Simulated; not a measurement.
## SrClF: input, output and frames of a trajectory

The calculation used DFT PBE, scalar-relativistic, plane waves, PAW. Cutoff 420 eV, shifted (0.5, 0.5, 0.5 steps) 2×2×2 k-points, Fermi–Dirac smearing of 0.16 eV. The mesh is coarse. No spin polarisation.

18 atoms, starting at 1.06 times the perfect crystal's volume (space group P4/nmm, the cell as given, not relaxed at this level); Langevin thermostat and barostat at 1800 K (friction 0.005 fs⁻¹), target pressure 2 GPa; 32 steps of 2 fs. The run is short and not equilibrated. The steps keep the starting cell's plane waves.

The run converged.

Command:
```bash
dft run input.yaml --threads 4 --pin off --max-ram 5120MiB --backend cpu --events-out ev --progress --plain --runs-dir out
```

Input:
```yaml
crystal:
  lattice:
    - [-4.206820544, 4.206820544, 0.0]
    - [0.0, 0.0, -7.0943640571]
    - [-4.206820544, -8.4136410881, 0.0]
  atoms:
    - { symbol: Sr, position: [0.0, 0.7985, 0.5] }
    - { symbol: Sr, position: [0.3333333333, 0.7985, 0.1666666667] }
    - { symbol: Sr, position: [0.6666666667, 0.7985, 0.8333333333] }
    - { symbol: Sr, position: [0.5, 0.2015, 0.5] }
    - { symbol: Sr, position: [0.8333333333, 0.2015, 0.1666666667] }
    - { symbol: Sr, position: [0.1666666667, 0.2015, 0.8333333333] }
    - { symbol: Cl, position: [0.0, 0.3571, 0.5] }
    - { symbol: Cl, position: [0.3333333333, 0.3571, 0.1666666667] }
    - { symbol: Cl, position: [0.6666666667, 0.3571, 0.8333333333] }
    - { symbol: Cl, position: [0.5, 0.6429, 0.5] }
    - { symbol: Cl, position: [0.8333333333, 0.6429, 0.1666666667] }
    - { symbol: Cl, position: [0.1666666667, 0.6429, 0.8333333333] }
    - { symbol: F, position: [0.3333333333, 0.0, 0.6666666667] }
    - { symbol: F, position: [0.6666666667, 0.0, 0.3333333333] }
    - { symbol: F, position: [0.0, 0.0, 0.0] }
    - { symbol: F, position: [0.1666666667, 0.0, 0.3333333333] }
    - { symbol: F, position: [0.5, 0.0, 0.0] }
    - { symbol: F, position: [0.8333333333, 0.0, 0.6666666667] }
basis:
  ecutwfc: 420
kpoints:
  mp_grid: { grid: [2, 2, 2], shift: [0.5, 0.5, 0.5] }
hamiltonian:
  xc: pbe
scf:
  occupations: { method: fermi_dirac, width: 0.1551 }
  lower_state_search: "off"
  convergence: { dr2_threshold: 1.0e-07 }
output:
  forces: true
  stress: true
md:
  timestep: 2.0
  n_steps: 32
  ensemble: npt_langevin
  temperature: 1800.0
  initial_velocities: maxwell_boltzmann
  seed: 6740
  friction: 0.005
  pressure: 2.0
```

Output (its end):
```
...
  E_kinetic    = 3697.531313
  E_local      = -9412.900817  (includes V_loc(G=0)·N_el)
  E_nonlocal   = 1824.476348
  E_hartree    = 3025.168502
  E_xc         = -2175.569842
  E_vxc        = -2336.371152  (∫ρ·V_xc dr)
  E_paw        = -21327.286186  (= ΣΔE_a)
  E_vpaw       = -622.039092  (= ΣTr[D̂ρ^β])
  E_aug_tail   = 0.012941  (compensation charges beyond the density's cutoff)
  E_ewald      = -8262.351925
  E_smearing   = -0.000000  (= −TS)
  E_closure    = -0.000000  (closes the sum)
  Σ components = -32630.919665   (vs F -32630.919665, Δ=0.00e0)
--- Forces (eV/Å), atoms counted from 1 ---
  atom   1  Sr    -0.63094290     0.82276916    -0.76166954
  atom   2  Sr    -0.33156485     0.64736617    -0.76701602
  atom   3  Sr     0.25075638    -0.95505278    -0.92667456
  atom   4  Sr     0.82568814    -1.68661166     0.73010743
  atom   5  Sr     0.12973759     1.12404618    -0.36662428
  atom   6  Sr    -0.22725659    -0.91422516     0.75265825
  atom   7  Cl    -0.91674609     0.48016650     0.50715383
  atom   8  Cl     0.68955681     0.85991891     0.00126479
  atom   9  Cl    -1.16697445     1.14929075     0.60918742
  atom  10  Cl    -0.16372442    -1.38099992     0.40537750
  atom  11  Cl     1.20924007    -0.89668941     0.35497859
  atom  12  Cl     0.76488299    -0.30020308    -0.86363189
  atom  13  F      0.08393344    -0.00763568     0.73772276
  atom  14  F      0.05440600    -0.54481582     0.06053632
  atom  15  F      0.52319996    -0.58915058     0.33880386
  atom  16  F     -0.65529900     0.34024996     0.16791573
  atom  17  F     -0.55145163     1.28939697    -0.99460706
  atom  18  F      0.11254803     0.56220604     0.01456393
  max |Σ_I F_I| component: 4.70e-5 eV/Å
--- Stress (GPa, compression-positive) ---
        4.930229      -1.486369       0.392609
       -1.486369       3.536348      -0.210353
        0.392609      -0.210353       3.233215
  P = ⅓ Tr σ = 3.8999 GPa (38.999 kbar)
--- MD trajectory: 32 steps, t = 0.0 → 64.0 fs ---
  final state: T = 780.7 K   F+E_penalty+E_count = -32630.91894152 eV   E_kin = 1.816374 eV
  conserved energy: peak-to-peak 2.673e-3 eV (1.485e-4 eV/atom) over 64.0 fs
  cell: V = 373.4384 Å³ at the end; means of 33 rows, the approach among them: V = 374.3885 Å³, P_inst = 2.6792 GPa
  mean static stress (GPa): xx 2.5880  yy 1.6699  zz 1.6524  yz -0.0225  xz 0.0925  xy -0.4811
  the result is of one more SCF, on plane waves selected at the last cell: its energy does not rank with the rows'
```

Frames along the run (Å, eV/Å; dE is the potential energy from the first frame):

```xyz
18
Lattice="-4.207 4.207 0.000 0.000 0.000 -7.094 -4.207 -8.414 0.000" Properties=species:S:1:pos:R:3:forces:R:3 pbc="T T T" time_fs=0.00 dE_eV=0.0000 T_K=1700
Sr   -2.103   -4.207   -5.665    0.000    0.000   -0.144
Sr   -2.103    0.000   -5.665    0.000    0.000   -0.144
Sr   -6.310   -4.207   -5.665    0.000    0.000   -0.144
Sr   -4.207   -2.103   -1.430    0.000    0.000    0.144
Sr   -4.207    2.103   -1.430    0.000    0.000    0.144
Sr   -4.207   -6.310   -1.430    0.000    0.000    0.144
Cl   -2.103   -4.207   -2.533    0.000    0.000    0.018
Cl   -2.103    0.000   -2.533    0.000    0.000    0.018
Cl   -6.310   -4.207   -2.533    0.000    0.000    0.018
Cl   -4.207   -2.103   -4.561    0.000    0.000   -0.018
Cl   -4.207    2.103   -4.561    0.000    0.000   -0.018
Cl   -4.207   -6.310   -4.561    0.000    0.000   -0.018
F    -4.207   -4.207    0.000    0.000    0.000    0.000
F    -4.207    0.000    0.000    0.000    0.000    0.000
F     0.000    0.000    0.000    0.000    0.000    0.000
F    -2.103   -2.103    0.000    0.000    0.000    0.000
F    -2.103    2.103    0.000    0.000    0.000    0.000
F    -6.310   -2.103    0.000    0.000    0.000    0.000
18
Lattice="-4.206 4.206 0.000 0.000 0.000 -7.093 -4.206 -8.412 0.000" Properties=species:S:1:pos:R:3:forces:R:3 pbc="T T T" time_fs=6.00 dE_eV=0.1313 T_K=1548
Sr   -2.083   -4.209   -5.652   -0.139    0.043   -0.255
Sr   -2.115    0.013   -5.634    0.043   -0.061   -0.226
Sr   -6.337   -4.192   -5.663    0.083    0.020   -0.093
Sr   -4.213   -2.059   -1.450    0.091   -0.307    0.145
Sr   -4.198    2.093   -1.406    0.007    0.022    0.058
Sr   -4.178   -6.300   -1.433   -0.112   -0.018    0.187
Cl   -2.058   -4.237   -2.571   -0.132    0.051    0.070
Cl   -2.163   -0.072   -2.543    0.113    0.204    0.121
Cl   -6.219   -4.246   -2.573   -0.176    0.060    0.077
Cl   -4.192   -2.052   -4.607   -0.026   -0.134   -0.007
Cl   -4.255    2.124   -4.562    0.082   -0.050    0.063
Cl   -4.244   -6.334   -4.512    0.150   -0.038   -0.147
F    -4.233   -4.198   -0.044    0.210   -0.037    0.141
F    -4.239   -0.031   -0.047    0.152    0.096    0.175
F    -0.013   -0.039   -0.032   -0.031    0.273    0.023
F    -2.023   -2.121    0.026   -0.282    0.021   -0.068
F    -2.120    2.167    0.119    0.053   -0.345   -0.361
F    -6.312   -2.154   -0.038   -0.088    0.198    0.097
18
Lattice="-4.204 4.204 0.000 0.000 0.000 -7.090 -4.204 -8.408 0.000" Properties=species:S:1:pos:R:3:forces:R:3 pbc="T T T" time_fs=12.00 dE_eV=0.4636 T_K=1502
Sr   -2.057   -4.217   -5.639   -0.263    0.121   -0.333
Sr   -2.120    0.026   -5.604    0.088   -0.103   -0.272
Sr   -6.354   -4.171   -5.664    0.137    0.084    0.038
Sr   -4.219   -2.020   -1.471    0.084   -0.657    0.145
Sr   -4.188    2.087   -1.376    0.029    0.009   -0.083
Sr   -4.154   -6.286   -1.439   -0.153   -0.029    0.204
Cl   -2.006   -4.259   -2.614   -0.280    0.107    0.163
Cl   -2.230   -0.142   -2.548    0.291    0.409    0.163
Cl   -6.135   -4.281   -2.608   -0.342    0.151    0.140
Cl   -4.192   -1.988   -4.648   -0.020   -0.329   -0.009
Cl   -4.299    2.151   -4.570    0.181   -0.088    0.185
Cl   -4.276   -6.345   -4.458    0.286   -0.123   -0.286
F    -4.250   -4.200   -0.085    0.354   -0.026    0.248
F    -4.254   -0.052   -0.083    0.245    0.167    0.328
F    -0.016   -0.063   -0.064   -0.077    0.494    0.051
F    -1.947   -2.154    0.056   -0.534    0.095   -0.127
F    -2.132    2.211    0.226    0.073   -0.662   -0.677
F    -6.319   -2.199   -0.063   -0.099    0.381    0.119
18
Lattice="-4.201 4.201 0.000 0.000 0.000 -7.085 -4.201 -8.403 0.000" Properties=species:S:1:pos:R:3:forces:R:3 pbc="T T T" time_fs=18.00 dE_eV=0.9370 T_K=1261
Sr   -2.032   -4.225   -5.628   -0.390    0.218   -0.397
Sr   -2.118    0.027   -5.578    0.113   -0.082   -0.283
Sr   -6.365   -4.142   -5.658    0.170    0.104    0.167
Sr   -4.229   -1.979   -1.490   -0.016   -1.079    0.159
Sr   -4.172    2.084   -1.339    0.039   -0.026   -0.248
Sr   -4.133   -6.266   -1.443   -0.172   -0.047    0.197
Cl   -1.963   -4.274   -2.664   -0.407    0.164    0.297
Cl   -2.318   -0.192   -2.545    0.580    0.635    0.133
Cl   -6.061   -4.309   -2.637   -0.516    0.270    0.180
Cl   -4.190   -1.930   -4.689   -0.013   -0.558   -0.002
Cl   -4.338    2.184   -4.569    0.265   -0.105    0.292
Cl   -4.302   -6.354   -4.399    0.413   -0.234   -0.472
F    -4.261   -4.188   -0.141    0.448   -0.047    0.402
F    -4.266   -0.067   -0.099    0.301    0.247    0.430
F    -0.021   -0.066   -0.099   -0.117    0.618    0.108
F    -1.890   -2.189    0.081   -0.702    0.189   -0.178
F    -2.142    2.237    0.321    0.077   -0.877   -0.909
F    -6.331   -2.249   -0.083   -0.070    0.609    0.122
18
Lattice="-4.200 4.200 0.000 0.000 0.000 -7.083 -4.200 -8.401 0.000" Properties=species:S:1:pos:R:3:forces:R:3 pbc="T T T" time_fs=24.00 dE_eV=1.5172 T_K=1307
Sr   -2.010   -4.233   -5.620   -0.534    0.297   -0.461
Sr   -2.120    0.021   -5.553    0.178    0.019   -0.324
Sr   -6.387   -4.112   -5.640    0.211    0.062    0.202
Sr   -4.238   -1.932   -1.500   -0.206   -1.681    0.170
Sr   -4.152    2.078   -1.305    0.069    0.019   -0.363
Sr   -4.110   -6.240   -1.446   -0.188   -0.088    0.210
Cl   -1.920   -4.282   -2.709   -0.536    0.210    0.421
Cl   -2.400   -0.226   -2.534    0.959    0.915   -0.013
Cl   -5.995   -4.349   -2.666   -0.695    0.432    0.205
Cl   -4.178   -1.883   -4.734   -0.030   -0.793    0.045
Cl   -4.378    2.205   -4.569    0.354   -0.092    0.364
Cl   -4.313   -6.371   -4.353    0.528   -0.358   -0.644
F    -4.274   -4.169   -0.194    0.542   -0.068    0.545
F    -4.270   -0.086   -0.109    0.323    0.425    0.575
F    -0.024   -0.043   -0.147   -0.154    0.574    0.195
F    -1.846   -2.226    0.095   -0.795    0.291   -0.211
F    -2.138    2.258    0.403    0.016   -1.004   -1.035
F    -6.337   -2.295   -0.099   -0.042    0.838    0.120
18
Lattice="-4.199 4.199 0.000 0.000 0.000 -7.081 -4.199 -8.398 0.000" Properties=species:S:1:pos:R:3:forces:R:3 pbc="T T T" time_fs=30.00 dE_eV=2.1568 T_K=1092
Sr   -1.985   -4.247   -5.614   -0.668    0.450   -0.574
Sr   -2.117    0.019   -5.517    0.240    0.156   -0.425
Sr   -6.409   -4.079   -5.614    0.214   -0.091    0.101
Sr   -4.247   -1.887   -1.511   -0.428   -2.256    0.285
Sr   -4.132    2.063   -1.275    0.149    0.180   -0.439
Sr   -4.090   -6.208   -1.456   -0.161   -0.176    0.305
Cl   -1.882   -4.289   -2.749   -0.660    0.272    0.531
Cl   -2.460   -0.254   -2.525    1.369    1.232   -0.197
Cl   -5.945   -4.403   -2.711   -0.862    0.648    0.300
Cl   -4.165   -1.835   -4.770   -0.037   -1.073    0.104
Cl   -4.407    2.232   -4.576    0.427   -0.125    0.448
Cl   -4.314   -6.395   -4.313    0.663   -0.477   -0.828
F    -4.273   -4.139   -0.251    0.598   -0.111    0.654
F    -4.255   -0.087   -0.103    0.322    0.480    0.640
F    -0.025   -0.010   -0.188   -0.159    0.455    0.241
F    -1.802   -2.260    0.093   -0.928    0.346   -0.177
F    -2.128    2.265    0.470   -0.024   -0.940   -1.075
F    -6.328   -2.330   -0.114   -0.054    1.031    0.105
18
Lattice="-4.197 4.197 0.000 0.000 0.000 -7.078 -4.197 -8.394 0.000" Properties=species:S:1:pos:R:3:forces:R:3 pbc="T T T" time_fs=34.00 dE_eV=2.5269 T_K=946
Sr   -1.975   -4.255   -5.608   -0.735    0.561   -0.667
Sr   -2.112    0.018   -5.494    0.242    0.254   -0.508
Sr   -6.424   -4.053   -5.598    0.214   -0.319   -0.028
Sr   -4.250   -1.861   -1.521   -0.563   -2.502    0.483
Sr   -4.116    2.051   -1.258    0.217    0.333   -0.454
Sr   -4.077   -6.187   -1.466   -0.135   -0.254    0.381
Cl   -1.861   -4.296   -2.771   -0.737    0.335    0.599
Cl   -2.486   -0.267   -2.522    1.594    1.422   -0.293
Cl   -5.916   -4.431   -2.740   -0.949    0.772    0.356
Cl   -4.156   -1.810   -4.790   -0.042   -1.265    0.159
Cl   -4.424    2.256   -4.585    0.490   -0.184    0.529
Cl   -4.309   -6.415   -4.298    0.740   -0.510   -0.890
F    -4.275   -4.126   -0.284    0.620   -0.097    0.700
F    -4.240   -0.073   -0.080    0.333    0.353    0.531
F    -0.031    0.022   -0.211   -0.124    0.299    0.242
F    -1.775   -2.279    0.085   -1.048    0.367   -0.150
F    -2.119    2.245    0.507   -0.067   -0.693   -1.063
F    -6.321   -2.340   -0.117   -0.048    1.129    0.073
18
Lattice="-4.194 4.194 0.000 0.000 0.000 -7.073 -4.194 -8.388 0.000" Properties=species:S:1:pos:R:3:forces:R:3 pbc="T T T" time_fs=40.00 dE_eV=3.0684 T_K=765
Sr   -1.964   -4.262   -5.596   -0.837    0.709   -0.827
Sr   -2.105    0.009   -5.463    0.188    0.441   -0.636
Sr   -6.439   -4.017   -5.581    0.206   -0.636   -0.250
Sr   -4.265   -1.828   -1.539   -0.661   -2.799    0.833
Sr   -4.095    2.031   -1.241    0.327    0.572   -0.456
Sr   -4.055   -6.156   -1.486   -0.096   -0.419    0.495
Cl   -1.825   -4.307   -2.796   -0.879    0.486    0.634
Cl   -2.515   -0.276   -2.506    1.878    1.644   -0.460
Cl   -5.874   -4.466   -2.781   -1.101    0.976    0.430
Cl   -4.150   -1.788   -4.814   -0.014   -1.502    0.237
Cl   -4.442    2.302   -4.606    0.595   -0.326    0.641
Cl   -4.298   -6.433   -4.277    0.856   -0.592   -1.027
F    -4.270   -4.124   -0.330    0.599    0.027    0.782
F    -4.229   -0.044   -0.040    0.385    0.078    0.330
F    -0.035    0.074   -0.256   -0.047    0.044    0.276
F    -1.751   -2.304    0.057   -1.221    0.404   -0.058
F    -2.099    2.199    0.553   -0.152   -0.269   -1.030
F    -6.305   -2.333   -0.125   -0.028    1.163    0.086
18
Lattice="-4.192 4.192 0.000 0.000 0.000 -7.069 -4.192 -8.384 0.000" Properties=species:S:1:pos:R:3:forces:R:3 pbc="T T T" time_fs=46.00 dE_eV=3.4092 T_K=722
Sr   -1.963   -4.261   -5.595   -0.888    0.795   -0.903
Sr   -2.104    0.001   -5.429    0.085    0.541   -0.722
Sr   -6.449   -3.988   -5.570    0.194   -0.912   -0.382
Sr   -4.284   -1.806   -1.544   -0.443   -2.831    1.016
Sr   -4.073    2.010   -1.224    0.312    0.793   -0.423
Sr   -4.028   -6.125   -1.502   -0.105   -0.603    0.558
Cl   -1.797   -4.318   -2.816   -0.997    0.622    0.646
Cl   -2.514   -0.274   -2.499    1.827    1.621   -0.448
Cl   -5.839   -4.497   -2.816   -1.213    1.112    0.482
Cl   -4.153   -1.785   -4.825    0.000   -1.626    0.273
Cl   -4.465    2.335   -4.611    0.740   -0.489    0.629
Cl   -4.270   -6.458   -4.260    0.908   -0.611   -1.107
F    -4.250   -4.114   -0.366    0.510    0.136    0.850
F    -4.216   -0.011   -0.001    0.398   -0.178    0.177
F    -0.052    0.116   -0.293    0.100   -0.184    0.313
F    -1.769   -2.326    0.014   -1.193    0.422    0.002
F    -2.066    2.132    0.594   -0.267    0.239   -1.023
F    -6.301   -2.314   -0.114    0.033    1.153    0.062
18
Lattice="-4.192 4.192 0.000 0.000 0.000 -7.070 -4.192 -8.385 0.000" Properties=species:S:1:pos:R:3:forces:R:3 pbc="T T T" time_fs=52.00 dE_eV=3.5666 T_K=702
Sr   -1.964   -4.256   -5.597   -0.874    0.831   -0.932
Sr   -2.102   -0.005   -5.407   -0.095    0.560   -0.750
Sr   -6.457   -3.972   -5.561    0.201   -1.037   -0.520
Sr   -4.308   -1.802   -1.537   -0.008   -2.550    1.035
Sr   -4.059    1.993   -1.212    0.231    0.961   -0.385
Sr   -4.005   -6.087   -1.515   -0.081   -0.827    0.633
Cl   -1.771   -4.311   -2.831   -1.044    0.655    0.663
Cl   -2.496   -0.265   -2.499    1.487    1.399   -0.307
Cl   -5.812   -4.524   -2.842   -1.298    1.220    0.499
Cl   -4.153   -1.797   -4.842   -0.028   -1.650    0.333
Cl   -4.497    2.365   -4.612    0.970   -0.677    0.574
Cl   -4.242   -6.489   -4.251    0.933   -0.571   -1.080
F    -4.237   -4.100   -0.379    0.378    0.228    0.866
F    -4.192    0.025    0.041    0.330   -0.371    0.050
F    -0.069    0.154   -0.329    0.298   -0.357    0.334
F    -1.807   -2.338   -0.032   -1.037    0.385    0.025
F    -2.017    2.062    0.626   -0.408    0.775   -1.061
F    -6.301   -2.260   -0.080    0.044    1.026    0.024
18
Lattice="-4.194 4.194 0.000 0.000 0.000 -7.072 -4.194 -8.387 0.000" Properties=species:S:1:pos:R:3:forces:R:3 pbc="T T T" time_fs=58.00 dE_eV=3.5398 T_K=588
Sr   -1.972   -4.244   -5.606   -0.757    0.815   -0.880
Sr   -2.103   -0.012   -5.387   -0.266    0.579   -0.767
Sr   -6.466   -3.964   -5.552    0.218   -1.024   -0.717
Sr   -4.335   -1.811   -1.522    0.462   -2.136    0.921
Sr   -4.047    1.981   -1.206    0.147    1.056   -0.351
Sr   -3.981   -6.050   -1.528   -0.151   -0.953    0.679
Cl   -1.756   -4.297   -2.837   -1.020    0.606    0.625
Cl   -2.474   -0.245   -2.498    1.084    1.117   -0.140
Cl   -5.807   -4.539   -2.864   -1.282    1.231    0.543
Cl   -4.147   -1.824   -4.853   -0.128   -1.561    0.367
Cl   -4.519    2.384   -4.607    1.158   -0.823    0.488
Cl   -4.221   -6.517   -4.252    0.897   -0.471   -0.993
F    -4.223   -4.068   -0.386    0.228    0.195    0.835
F    -4.165    0.050    0.071    0.209   -0.477    0.014
F    -0.058    0.182   -0.355    0.453   -0.455    0.335
F    -1.848   -2.345   -0.077   -0.830    0.346    0.058
F    -1.974    2.001    0.627   -0.500    1.164   -1.063
F    -6.312   -2.181   -0.044    0.078    0.791    0.046
18
Lattice="-4.195 4.195 0.000 0.000 0.000 -7.074 -4.195 -8.390 0.000" Properties=species:S:1:pos:R:3:forces:R:3 pbc="T T T" time_fs=64.00 dE_eV=3.3733 T_K=781
Sr   -1.985   -4.233   -5.620   -0.631    0.823   -0.762
Sr   -2.117   -0.015   -5.372   -0.332    0.647   -0.767
Sr   -6.472   -3.962   -5.541    0.251   -0.955   -0.927
Sr   -4.357   -1.824   -1.509    0.826   -1.687    0.730
Sr   -4.038    1.979   -1.200    0.130    1.124   -0.367
Sr   -3.961   -6.017   -1.542   -0.227   -0.914    0.753
Cl   -1.755   -4.261   -2.825   -0.917    0.480    0.507
Cl   -2.438   -0.218   -2.498    0.690    0.860    0.001
Cl   -5.810   -4.536   -2.878   -1.167    1.149    0.609
Cl   -4.153   -1.859   -4.859   -0.164   -1.381    0.405
Cl   -4.524    2.403   -4.599    1.209   -0.897    0.355
Cl   -4.197   -6.546   -4.255    0.765   -0.300   -0.864
F    -4.199   -4.018   -0.374    0.084   -0.008    0.738
F    -4.127    0.067    0.087    0.054   -0.545    0.061
F    -0.027    0.227   -0.376    0.523   -0.589    0.339
F    -1.881   -2.360   -0.133   -0.655    0.340    0.168
F    -1.942    1.976    0.614   -0.551    1.289   -0.995
F    -6.326   -2.102   -0.009    0.113    0.562    0.015
```

Wall-clock times with 18 atoms in the input: PBE single point, 3 s; PBE dynamics run, 82 s. They ran on 4 threads (processor not recorded). The times give a sense of scale, and aren't a controlled comparison. The program was a development build.
